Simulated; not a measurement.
The system is TiNi.

```
Ni Ti
1.0
     2.98807    0.00000    0.00000
     0.00000    2.98807    0.00000
     0.00000    0.00000    2.98807
Ni Ti
1 1
Direct
  0.00000 0.00000 0.00000
  0.50000 0.50000 0.50000
```

The cell comes from a database or a generator and needn't be the stable form of this composition.

| Property | Result |
| --- | --- |
| Program | unnamed code |
| Task | relaxation of cell and atoms |
| Functional | BLYP |
| Dispersion | D3(BJ) |
| Potentials or basis | built-in PAW |
| Cutoff | 420 eV (not typed: the program's choice for these potentials) |
| k mesh | 9 × 9 × 9 |
| Occupations | fermi-dirac, width 0.05 eV |
| Spin | collinear spin, ferromagnetic start |
| Starting moments | [1.0, 1.0] μB |

At the start: volume 13.34 Å³/atom.

**Question.** How do energy, volume and symmetry change on relaxing?

**Answer.** It ends after 4 steps and the volume is 12.78 Å³/atom (-4.2 %); space group Pm-3m (No. 221, to 0.05 Å); moment 0.00 μB per cell.

The path:
| step | energy change (eV) | largest force (eV/Å) | volume (Å³) |
| --- | --- | --- | --- |
| 1 | 0.0000 | 0.0000 | 26.68 |
| 2 | -0.0255 | 0.0000 | 25.61 |
| 3 | -0.0256 | 0.0000 | 25.56 |
| 4 | -0.0252 | 0.0000 | 25.56 |

Final structure:
```cif
data_structure
_symmetry_space_group_name_H-M 'P 1'
_symmetry_Int_Tables_number 1
_cell_length_a 2.9456
_cell_length_b 2.9456
_cell_length_c 2.9456
_cell_angle_alpha 90.000
_cell_angle_beta 90.000
_cell_angle_gamma 90.000
_cell_volume 25.56
loop_
_atom_site_label
_atom_site_type_symbol
_atom_site_fract_x
_atom_site_fract_y
_atom_site_fract_z
_atom_site_occupancy
Ni1 Ni 0.00000 0.00000 0.00000 1
Ti1 Ti 0.50000 0.50000 0.50000 1
```

Caveat: the plane-wave basis is chosen anew once the cell has moved, so the energies of steps on either side of that aren't comparable; the PAW data sets come from PBE, with cores solved anew for the run's functional, which leaves a small shift of forces and pressure; the starting moments weren't kept.

Timing: the BLYP+D3(BJ) cell relaxation behind this (2 atoms in its input) took 3.7 s on 2 threads of Intel Xeon 6975P-C (Granite Rapids), with a peak memory of 0.39 GiB. Launch command: `dft run input.yaml --threads 2 --pin off --max-ram 5632MiB --backend cpu --events-out ev --progress --plain --runs-dir out`. The host was shared, and the program was a development build.
